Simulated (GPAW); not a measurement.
# CaSe (Fm-3m) in GPAW: reference runs

Aim: a first look at CaSe with PBEsol, on the cell as given.

All numbers are computed with GPAW 26.7.0; they aren't measurements. Logs are shortened: lines on timing, memory, paths and dates and some standing lists are left out, and cuts for length are marked. The log counts tension as positive stress, the text compression.

**Experimental background.**

From a printed reference work, monograph, original work of 1988, for a bulk crystal of CaSe at 2 K: band gap 3.85 eV (indirect).

How close the calculation comes is told below.

## Step 1: Starting point

It takes space group Fm-3m (No. 225, cubic). The conventional cell has a = 5.912 Å, b = 5.912 Å, c = 5.912 Å, α = 90.00°, β = 90.00°, γ = 90.00°. Se (site symmetry m-3m) is surrounded by 6 Ca at 2.96 Å. Around Ca (site symmetry m-3m) lie 6 Se at 2.96 Å.

## Step 2: Single point, PBEsol

The input, run.py:

```python
from ase import Atoms
from ase.dft.bandgap import bandgap
from ase.io import write
from ase.units import Bohr, GPa
from gpaw import GPAW, PW, setup_paths
from gpaw.elf import elf_from_dft_calculation

setup_paths.insert(0, '.')

atoms = Atoms(['Se', 'Ca'],
              cell=[[0.0, 2.956, 2.956],
                    [2.956, 0.0, 2.956],
                    [2.956, 2.956, 0.0]],
              scaled_positions=[[0.5, 0.5, 0.5],
                                [0.0, 0.0, 0.0]],
              pbc=True)

calc = GPAW(mode=PW(600),
            xc='PBEsol',
            kpts={'size': (8, 8, 8), 'gamma': True},
            occupations={'name': 'fermi-dirac', 'width': 0.05},
            nbands=16,
            convergence={'density': 1e-05, 'energy': 1e-05},
            maxiter=150,
            txt='gpaw.txt')
atoms.calc = calc
energy = atoms.get_potential_energy()
forces = atoms.get_forces()
stress = atoms.get_stress()
calc.write('gs.gpw')
write('result.traj', atoms)
print(f'Energy: {energy:.6f} eV')
print('Forces (eV/A):')
print(forces.round(4))
print('Stress (GPa):', (stress / GPa).round(3))
print('Fermi level:', round(calc.get_fermi_level(), 4), 'eV')
print(f'Gap: {bandgap(calc)[0]:.4f} eV, direct: {bandgap(calc, direct=True)[0]:.4f} eV')

# fields on the real-space grid
write('density.cube', atoms, data=calc.get_pseudo_density() * Bohr**3)
write('potential.cube', atoms, data=calc.get_electrostatic_potential())
write('elf.cube', atoms, data=elf_from_dft_calculation(calc).data)
```

Potentials or basis: PAW data sets generated in the run's folder for this functional, pw.

On the command line:

```bash
gpaw-setup -f PBEsol Ca Se
OMP_NUM_THREADS=1 python run.py
```

gpaw.txt:

```text
__  _  _
 | _ |_)|_||  |
 |__||  | ||/\| - 26.7.0

Input parameters:
  mode=PW(ecut=600.0),
  convergence={'density': 1e-05, 'energy': 1e-05},
  kpts=MonkhorstPack(size=(8, 8, 8), gamma=True),
  maxiter=150,
  nbands=16,
  occupations=Occupations(name='fermi-dirac', width=0.05),
  xc=XC(name='PBEsol')

Diagonalizing LCAO Hamiltonian
Converting LCAO to pw mode

                Se

       Ca

Atoms  # Å, Bohr magnetons
|   | symbol |        x |        y |        z |    initial magnetic moments |
|---|--------|----------|----------|----------|-----------------------------|
| 0 |     Se | 2.956000 | 2.956000 | 2.956000 | ( 0.0000,  0.0000,  0.0000) |
| 1 |     Ca | 0.000000 | 0.000000 | 0.000000 | ( 0.0000,  0.0000,  0.0000) |

Unit cell  # Å
| periodic |        x |        y |        z |  lengths |    angles |
|----------|----------|----------|----------|----------|-----------|
|      yes | 0.000000 | 2.956000 | 2.956000 | 4.180415 | 60.000000 |
|      yes | 2.956000 | 0.000000 | 2.956000 | 4.180415 | 60.000000 |
|      yes | 2.956000 | 2.956000 | 0.000000 | 4.180415 | 60.000000 |

Number of symmetries: 48
Symmetry operations  # r_c * U_cc + t_c -> r_c
|    | kind |            matrix            |
|----|------|------------------------------|
|  0 |  σ   |  1, 0, 0,  1, 0,-1,  1,-1, 0 |
|  1 |  C2  |  1, 0, 0,  1,-1, 0,  1, 0,-1 |
|  2 |  E   |  1, 0, 0,  0, 1, 0,  0, 0, 1 |
|  3 |  σ   |  1, 0, 0,  0, 0, 1,  0, 1, 0 |
|  4 |  C4  |  1, 0,-1,  1, 0, 0,  1,-1, 0 |
|  5 |  S6  |  1, 0,-1,  1,-1, 0,  1, 0, 0 |
|  6 |  σ   |  1, 0,-1,  0, 1,-1,  0, 0,-1 |
|  7 |  C3  |  1, 0,-1,  0, 0,-1,  0, 1,-1 |
|  8 |  S6  |  1,-1, 0,  1, 0, 0,  1, 0,-1 |
|  9 |  C4  |  1,-1, 0,  1, 0,-1,  1, 0, 0 |
| 10 |  C3  |  1,-1, 0,  0,-1, 1,  0,-1, 0 |
| 11 |  σ   |  1,-1, 0,  0,-1, 0,  0,-1, 1 |
| 12 |  σ   |  0, 1, 0,  1, 0, 0,  0, 0, 1 |
| 13 |  C4  |  0, 1, 0,  0, 1,-1, -1, 1, 0 |
| 14 |  C3  |  0, 1, 0,  0, 0, 1,  1, 0, 0 |
| 15 |  S6  |  0, 1, 0, -1, 1, 0,  0, 1,-1 |
| 16 |  C2  |  0, 1,-1,  1, 0,-1,  0, 0,-1 |
| 17 |  σ   |  0, 1,-1,  0, 1, 0, -1, 1, 0 |
| 18 |  S4  |  0, 1,-1,  0, 0,-1,  1, 0,-1 |
| 19 |  C4  |  0, 1,-1, -1, 1, 0,  0, 1, 0 |
| 20 |  C3  |  0, 0, 1,  1, 0, 0,  0, 1, 0 |
| 21 |  σ   |  0, 0, 1,  0, 1, 0,  1, 0, 0 |
| 22 |  S6  |  0, 0, 1,  0,-1, 1, -1, 0, 1 |
| 23 |  C4  |  0, 0, 1, -1, 0, 1,  0,-1, 1 |
| 24 |  S4  |  0, 0,-1,  1, 0,-1,  0, 1,-1 |
| 25 |  C3  |  0, 0,-1,  0, 1,-1,  1, 0,-1 |
| 26 |  C2  |  0, 0,-1,  0,-1, 0, -1, 0, 0 |
| 27 |  S6  |  0, 0,-1, -1, 0, 0,  0,-1, 0 |
| 28 |  S4  |  0,-1, 1,  1,-1, 0,  0,-1, 0 |
| 29 |  C4  |  0,-1, 1,  0, 0, 1, -1, 0, 1 |
| 30 |  C2  |  0,-1, 1,  0,-1, 0,  1,-1, 0 |
| 31 |  σ   |  0,-1, 1, -1, 0, 1,  0, 0, 1 |
| 32 |  C3  |  0,-1, 0,  1,-1, 0,  0,-1, 1 |
| 33 |  S6  |  0,-1, 0,  0, 0,-1, -1, 0, 0 |
| 34 |  S4  |  0,-1, 0,  0,-1, 1,  1,-1, 0 |
| 35 |  C2  |  0,-1, 0, -1, 0, 0,  0, 0,-1 |
| 36 |  C2  | -1, 1, 0,  0, 1, 0,  0, 1,-1 |
| 37 |  S6  | -1, 1, 0,  0, 1,-1,  0, 1, 0 |
| 38 |  S4  | -1, 1, 0, -1, 0, 1, -1, 0, 0 |
| 39 |  C3  | -1, 1, 0, -1, 0, 0, -1, 0, 1 |
| 40 |  S6  | -1, 0, 1,  0, 0, 1,  0,-1, 1 |
| 41 |  C2  | -1, 0, 1,  0,-1, 1,  0, 0, 1 |
| 42 |  C3  | -1, 0, 1, -1, 1, 0, -1, 0, 0 |
| 43 |  S4  | -1, 0, 1, -1, 0, 0, -1, 1, 0 |
| 44 |  C2  | -1, 0, 0,  0, 0,-1,  0,-1, 0 |
| 45 |  i   | -1, 0, 0,  0,-1, 0,  0, 0,-1 |
| 46 |  σ   | -1, 0, 0, -1, 1, 0, -1, 0, 1 |
| 47 |  C2  | -1, 0, 0, -1, 0, 1, -1, 1, 0 |

BZ-sampling:
  Number of BZ points: 512
  Number of IBZ points: 29

  Monkhorst-Pack size: [8, 8, 8]
  Monkhorst-Pack shift: [0.0625, 0.0625, 0.0625]

K-points  # in reciprocal-cell coordinates
|     |                                coordinates |     weight |
|-----|--------------------------------------------|------------|
|   0 | (  0.00000000,   0.00000000,   0.00000000) | 0.00195312 |
|   1 | (  0.12500000,   0.12500000,   0.00000000) | 0.01171875 |
|   2 | (  0.12500000,   0.12500000,   0.12500000) | 0.01562500 |
|   3 | (  0.25000000,   0.12500000,   0.12500000) | 0.02343750 |
|   4 | (  0.25000000,   0.25000000,   0.00000000) | 0.01171875 |
|   5 | (  0.25000000,   0.25000000,   0.12500000) | 0.04687500 |
|   6 | (  0.25000000,   0.25000000,   0.25000000) | 0.01562500 |
|   7 | (  0.37500000,   0.25000000,  -0.37500000) | 0.04687500 |
|   8 | (  0.37500000,   0.25000000,   0.12500000) | 0.04687500 |
|   9 | (  0.37500000,   0.25000000,   0.25000000) | 0.04687500 |
| ... |                                            |            |
|  28 | (  0.50000000,   0.50000000,   0.50000000) | 0.00781250 |

Plane wave coefficients: 1759
Cutoff: 600.0 eV

Spin-components: 1 (collinear spins)
Bands:           16
Projectors:      10
Spin-degeneracy: 2
Datatype:        complex128

Parallelization:
  kpt:    1
  domain: 1
  band:   1

Density:
  Valence electrons: 16.0
  Components: 1
  Grid points: [24 24 24]
  Charge: 0.0  # |e|

Potential:
  Grid points: [24 24 24]

species:
  Se:
    name:    Selenium
    Z:       34.0
    valence: 6
    core:    28
    charge:  0.0  # [|e|]
    compensation charges:
      type: gauss
      rc: 0.27  # [Å]
      lmax: 2
    cutoffs:
      filter: 1.77  # [Å]
      core: 2.67  # [Å]
    projectors
    | kind |    occ | energy [eV] | rcut [Å] |
    |------|--------|-------------|----------|
    |   4s |  2.000 |     -17.281 |    0.847 |
    |   4p |  4.000 |      -6.511 |    1.005 |
    |    s |        |       9.930 |    0.847 |
    |    p |        |      20.700 |    1.005 |
    |    d |        |       0.000 |    0.847 |

    Using partial waves for Se as LCAO basis

  Ca:
    name:    Calcium
    Z:       20.0
    valence: 10
    core:    10
    charge:  0.0  # [|e|]
    compensation charges:
      type: gauss
      rc: 0.37  # [Å]
      lmax: 2
    cutoffs:
      filter: 2.10  # [Å]
      core: 1.17  # [Å]
    projectors
    | kind |    occ | energy [eV] | rcut [Å] |
    |------|--------|-------------|----------|
    |   3s |  2.000 |     -46.952 |    1.175 |
    |   4s |  2.000 |      -3.764 |    1.175 |
    |   3p |  6.000 |     -27.950 |    1.154 |
    |    p |        |      -0.738 |    1.154 |
    |    d |        |       0.000 |    0.937 |

    Using partial waves for Ca as LCAO basis

Reference energy: -84545.884184  # eV

eigensolver:
  PPCG
  Converge bands: occupied
  niter=2

density mixing:
  MSR1-Mixer
  Pratt-step length: 0.05
  Maximum mixing coefficient: 0.75
  Old densities: 10
  SVD Regularization: 0.005
  Good broyden scale: 1.0
  Trust region scale: 1.0
  Backstep threshold: 4.0
  History deletion threshold: 6.0
  Fourier metric: weight=20.0, sigma=0.015

occupation numbers:
  Fermi-Dirac:
    width: 0.0500  # eV

poisson solver:
  ecut: 4800.0  # eV

xc functional:
  name: PBEsol with 2 nearest neighbor stencil

convergence criteria:
- Maximum integral of absolute [dens]ity change: 1e-05 electrons / valence electron
- Maximum [total energy] change in last 3 cyles: 1e-05 eV / valence electron
- Maximum integral of absolute [eigenst]ate change: 4e-08 eV^2 / valence electron
maximum number of iterations: 150

SCF iterations
|iter     | |      energy | eigst |  dens |
|---------|-|-------------|-------|-------|
|iter:   1| |  -10.145269 | +0.19 |       |
|iter:   2| |  -10.189565 | -1.50 | -1.23 |
|iter:   3| |  -10.155760 | -2.54 | -1.26 |
|iter:   4| |  -10.154978 | -3.42 | -1.58 |
|iter:   5| |  -10.149747 | -3.47 | -1.84 |
|iter:   6| |  -10.149664 | -5.22 | -2.62 |
|iter:   7| |  -10.149656c| -5.77 | -3.03 |
|iter:   8| |  -10.149657c| -7.22 | -4.10 |
|iter:   9| |  -10.149657c| -7.55c| -4.57 |
|iter:  10| |  -10.149657c| -8.30c| -5.64c|

Converged in 10 steps
Energy contributions relative to reference atoms: (reference = -84545.884184)

Energy contributions:
  Kinetic:          11.687603
  Coulomb:          -9.516638
  Zero:             -0.605609
  External:          0.000000
  Xc:              -11.715014
  Entropy:          -0.000000
  Spinorbit:         0.000000
  ----------------------------
  Free energy:     -10.149657
  Extrapolated:    -10.149657

dipole moment: (-19.580255, -19.580255, -19.580255)  # |e|*Ang

Fermi level: 5.420
Eigenvalues  # (at kpt = [0.000, 0.000, 0.000])
| band index |      eig [eV] | occ [0-2] |
|------------|---------------|-----------|
|          0 |       -35.139 |     2.000 |
|          1 |       -16.242 |     2.000 |
|          2 |       -16.242 |     2.000 |
|          3 |       -16.242 |     2.000 |
|          4 |        -7.421 |     2.000 |
|          5 |         4.395 |     2.000 |
[... 8 lines left out ...]
|         14 |        13.933 |     0.000 |
|         15 |        16.708 |     0.000 |

Gap: 1.952 eV
Transition (v -> c):
  (s=0, k=0, n=7, [0.00, 0.00, 0.00]) -> (s=0, k=24, n=8, [0.50, 0.50, 0.00])
Direct/indirect transitions are different
Direct gap: 2.901 eV
Transition at: (s=0, k=24, n=7, [0.50, 0.50, 0.00])

Forces  # eV/Ang
|        x |        y |       z |
|----------|----------|---------|
| -0.00000 | -0.00000 | 0.00000 |  # Se   0
| -0.00000 |  0.00000 | 0.00000 |  # Ca   1

Stress tensor  # eV/Ang^3
|        x |        y |        z |
|----------|----------|----------|
| 0.005350 | 0.000000 | 0.000000 |
| 0.000000 | 0.005350 | 0.000000 |
| 0.000000 | 0.000000 | 0.005350 |

# Writing to gs.gpw (mode='')
```

Run time: 9.9 s. Hardware: 1 thread of Intel Xeon 6975P-C (Granite Rapids), shared host; peak memory 0.16 GiB.

What came out:

```
Free energy            : -10.1497 eV
Pressure               : -0.9 GPa
Band gap on the k mesh : 1.95 eV, indirect (least direct gap 2.90 eV)
```

## Step 3: Equation of state, PBEsol

The input, run.py:

```python
from ase import Atoms
from ase.eos import EquationOfState
from ase.io import Trajectory
from ase.units import GPa
from gpaw import GPAW, PW, setup_paths

setup_paths.insert(0, '.')

atoms = Atoms(['Se', 'Ca'],
              cell=[[0.0, 2.956, 2.956],
                    [2.956, 0.0, 2.956],
                    [2.956, 2.956, 0.0]],
              scaled_positions=[[0.5, 0.5, 0.5],
                                [0.0, 0.0, 0.0]],
              pbc=True)

traj = Trajectory('eos.traj', 'w')
volumes, energies = [], []
for x in [0.94, 0.96, 0.98, 1.0, 1.02, 1.04, 1.06]:
    a = atoms.copy()
    a.set_cell(atoms.cell * x**(1 / 3), scale_atoms=True)
    calc = GPAW(mode=PW(600),
                xc='PBEsol',
                kpts={'size': (8, 8, 8), 'gamma': True},
                occupations={'name': 'fermi-dirac', 'width': 0.05},
                nbands=16,
                convergence={'density': 1e-05, 'energy': 1e-05},
                maxiter=150,
                txt=f'eos-{x:.2f}.txt')
    a.calc = calc
    energies.append(a.get_potential_energy(force_consistent=True))
    volumes.append(a.get_volume())
    p = -a.get_stress()[:3].mean() / GPa
    calc.write(f'eos-{x:.2f}.gpw')
    traj.write(a)
    print(f'{x:.2f} {volumes[-1]:10.4f} A^3 {energies[-1]:14.6f} eV {p:9.3f} GPa', flush=True)

v0, e0, B = EquationOfState(volumes, energies, eos='birchmurnaghan').fit()
print(f'V0 = {v0:.4f} A^3, E0 = {e0:.6f} eV, B0 = {B / GPa:.2f} GPa')
```

Potentials or basis: PAW data sets generated in the run's folder for this functional, pw.

On the command line:

```bash
gpaw-setup -f PBEsol Ca Se
OMP_NUM_THREADS=1 python run.py
```

Standard output:

```text
__  _  _
 | _ |_)|_||  |
 |__||  | ||/\| - 26.7.0

Input parameters:
  mode=PW(ecut=600.0),
  convergence={'density': 1e-05, 'energy': 1e-05},
  kpts=MonkhorstPack(size=(8, 8, 8), gamma=True),
  maxiter=150,
  nbands=16,
  occupations=Occupations(name='fermi-dirac', width=0.05),
  xc=XC(name='PBEsol')

Diagonalizing LCAO Hamiltonian
Converting LCAO to pw mode

                Se

       Ca

Atoms  # Å, Bohr magnetons
|   | symbol |        x |        y |        z |    initial magnetic moments |
|---|--------|----------|----------|----------|-----------------------------|
| 0 |     Se | 2.895657 | 2.895657 | 2.895657 | ( 0.0000,  0.0000,  0.0000) |
| 1 |     Ca | 0.000000 | 0.000000 | 0.000000 | ( 0.0000,  0.0000,  0.0000) |

Unit cell  # Å
| periodic |        x |        y |        z |  lengths |    angles |
|----------|----------|----------|----------|----------|-----------|
|      yes | 0.000000 | 2.895657 | 2.895657 | 4.095077 | 60.000000 |
|      yes | 2.895657 | 0.000000 | 2.895657 | 4.095077 | 60.000000 |
|      yes | 2.895657 | 2.895657 | 0.000000 | 4.095077 | 60.000000 |

Number of symmetries: 48
Symmetry operations  # r_c * U_cc + t_c -> r_c
|    | kind |            matrix            |
|----|------|------------------------------|
|  0 |  σ   |  1, 0, 0,  1, 0,-1,  1,-1, 0 |
|  1 |  C2  |  1, 0, 0,  1,-1, 0,  1, 0,-1 |
|  2 |  E   |  1, 0, 0,  0, 1, 0,  0, 0, 1 |
|  3 |  σ   |  1, 0, 0,  0, 0, 1,  0, 1, 0 |
|  4 |  C4  |  1, 0,-1,  1, 0, 0,  1,-1, 0 |
|  5 |  S6  |  1, 0,-1,  1,-1, 0,  1, 0, 0 |
|  6 |  σ   |  1, 0,-1,  0, 1,-1,  0, 0,-1 |
|  7 |  C3  |  1, 0,-1,  0, 0,-1,  0, 1,-1 |
|  8 |  S6  |  1,-1, 0,  1, 0, 0,  1, 0,-1 |
|  9 |  C4  |  1,-1, 0,  1, 0,-1,  1, 0, 0 |
| 10 |  C3  |  1,-1, 0,  0,-1, 1,  0,-1, 0 |
| 11 |  σ   |  1,-1, 0,  0,-1, 0,  0,-1, 1 |
| 12 |  σ   |  0, 1, 0,  1, 0, 0,  0, 0, 1 |
| 13 |  C4  |  0, 1, 0,  0, 1,-1, -1, 1, 0 |
| 14 |  C3  |  0, 1, 0,  0, 0, 1,  1, 0, 0 |
| 15 |  S6  |  0, 1, 0, -1, 1, 0,  0, 1,-1 |
| 16 |  C2  |  0, 1,-1,  1, 0,-1,  0, 0,-1 |
| 17 |  σ   |  0, 1,-1,  0, 1, 0, -1, 1, 0 |
| 18 |  S4  |  0, 1,-1,  0, 0,-1,  1, 0,-1 |
| 19 |  C4  |  0, 1,-1, -1, 1, 0,  0, 1, 0 |
| 20 |  C3  |  0, 0, 1,  1, 0, 0,  0, 1, 0 |
| 21 |  σ   |  0, 0, 1,  0, 1, 0,  1, 0, 0 |
| 22 |  S6  |  0, 0, 1,  0,-1, 1, -1, 0, 1 |
| 23 |  C4  |  0, 0, 1, -1, 0, 1,  0,-1, 1 |
| 24 |  S4  |  0, 0,-1,  1, 0,-1,  0, 1,-1 |
| 25 |  C3  |  0, 0,-1,  0, 1,-1,  1, 0,-1 |
| 26 |  C2  |  0, 0,-1,  0,-1, 0, -1, 0, 0 |
| 27 |  S6  |  0, 0,-1, -1, 0, 0,  0,-1, 0 |
| 28 |  S4  |  0,-1, 1,  1,-1, 0,  0,-1, 0 |
[... 98 lines left out ...]
      type: gauss
      rc: 0.37  # [Å]
      lmax: 2
    cutoffs:
      filter: 2.10  # [Å]
      core: 1.17  # [Å]
    projectors
    | kind |    occ | energy [eV] | rcut [Å] |
    |------|--------|-------------|----------|
    |   3s |  2.000 |     -46.952 |    1.175 |
    |   4s |  2.000 |      -3.764 |    1.175 |
    |   3p |  6.000 |     -27.950 |    1.154 |
    |    p |        |      -0.738 |    1.154 |
    |    d |        |       0.000 |    0.937 |

    Using partial waves for Ca as LCAO basis

Reference energy: -84545.884184  # eV

eigensolver:
  PPCG
  Converge bands: occupied
  niter=2

density mixing:
  MSR1-Mixer
  Pratt-step length: 0.05
  Maximum mixing coefficient: 0.75
  Old densities: 10
  SVD Regularization: 0.005
  Good broyden scale: 1.0
  Trust region scale: 1.0
  Backstep threshold: 4.0
  History deletion threshold: 6.0
  Fourier metric: weight=20.0, sigma=0.015

occupation numbers:
  Fermi-Dirac:
    width: 0.0500  # eV

poisson solver:
  ecut: 4800.0  # eV

xc functional:
  name: PBEsol with 2 nearest neighbor stencil

convergence criteria:
- Maximum integral of absolute [dens]ity change: 1e-05 electrons / valence electron
- Maximum [total energy] change in last 3 cyles: 1e-05 eV / valence electron
- Maximum integral of absolute [eigenst]ate change: 4e-08 eV^2 / valence electron
maximum number of iterations: 150

SCF iterations
|iter     | |      energy | eigst |  dens |
|---------|-|-------------|-------|-------|
|iter:   1| |  -10.121644 | +0.23 |       |
|iter:   2| |  -10.168944 | -1.52 | -1.24 |
|iter:   3| |  -10.143346 | -2.54 | -1.28 |
|iter:   4| |  -10.141993 | -3.42 | -1.60 |
|iter:   5| |  -10.134532 | -3.39 | -1.84 |
|iter:   6| |  -10.134440 | -5.12 | -2.58 |
|iter:   7| |  -10.134428c| -5.68 | -2.98 |
|iter:   8| |  -10.134429c| -7.01 | -3.96 |
|iter:   9| |  -10.134429c| -7.51c| -4.53 |
|iter:  10| |  -10.134429c| -8.31c| -5.34c|

Converged in 10 steps
Energy contributions relative to reference atoms: (reference = -84545.884184)

Energy contributions:
  Kinetic:          15.961521
  Coulomb:         -12.821952
  Zero:             -0.633928
  External:          0.000000
  Xc:              -12.640070
  Entropy:          -0.000000
  Spinorbit:         0.000000
  ----------------------------
  Free energy:     -10.134429
  Extrapolated:    -10.134429

dipole moment: (-19.171706, -19.171706, -19.171706)  # |e|*Ang

Fermi level: 5.851
Eigenvalues  # (at kpt = [0.000, 0.000, 0.000])
| band index |      eig [eV] | occ [0-2] |
|------------|---------------|-----------|
|          0 |       -34.382 |     2.000 |
|          1 |       -15.499 |     2.000 |
|          2 |       -15.499 |     2.000 |
|          3 |       -15.499 |     2.000 |
|          4 |        -7.071 |     2.000 |
|          5 |         4.971 |     2.000 |
[... 8 lines left out ...]
|         14 |        14.585 |     0.000 |
|         15 |        17.723 |     0.000 |

Gap: 1.789 eV
Transition (v -> c):
  (s=0, k=0, n=7, [0.00, 0.00, 0.00]) -> (s=0, k=24, n=8, [0.50, 0.50, 0.00])
Direct/indirect transitions are different
Direct gap: 2.797 eV
Transition at: (s=0, k=24, n=7, [0.50, 0.50, 0.00])

Stress tensor  # eV/Ang^3
|         x |         y |         z |
|-----------|-----------|-----------|
| -0.015968 |  0.000000 | -0.000000 |
|  0.000000 | -0.015968 |  0.000000 |
| -0.000000 |  0.000000 | -0.015968 |

# Writing to eos-0.94.gpw (mode='')
```

stdout:

```text
0.94    48.5592 A^3     -10.134429 eV     2.558 GPa
0.96    49.5923 A^3     -10.146971 eV     1.298 GPa
0.98    50.6255 A^3     -10.151778 eV     0.164 GPa
1.00    51.6587 A^3     -10.149657 eV    -0.857 GPa
1.02    52.6919 A^3     -10.141269 eV    -1.777 GPa
1.04    53.7250 A^3     -10.127248 eV    -2.605 GPa
1.06    54.7582 A^3     -10.108058 eV    -3.352 GPa
V0 = 50.8111 A^3, E0 = -10.151893 eV, B0 = 51.95 GPa
```

Run time: 56 s. Hardware: 1 thread of Intel Xeon 6975P-C (Granite Rapids), shared host; peak memory 0.25 GiB.

Results:

```
Equilibrium volume                      : 25.41 Å³/atom
Bulk modulus                            : 52 GPa
Pressure derivative of the bulk modulus : 4.0
```

Energy against volume, from the lowest point:
```tsv
volume (Å³/atom)	energy (meV/atom)
24.280	8.67
24.796	2.40
25.313	0.00
25.829	1.06
26.346	5.25
26.863	12.27
27.379	21.86
```

## Step 4: How close it comes

Step 2. A measured gap of CaSe is 3.85 eV (indirect; 2 K; a printed reference work, monograph, original work of 1988); the calculated 1.95 eV misses it by -1.90 eV. Spin-orbit coupling on Se is left out. The value is that of PBEsol on a finite k mesh, which can miss the band edges, without temperature or zero-point motion. Semilocal functionals fall short of measured gaps as a rule.
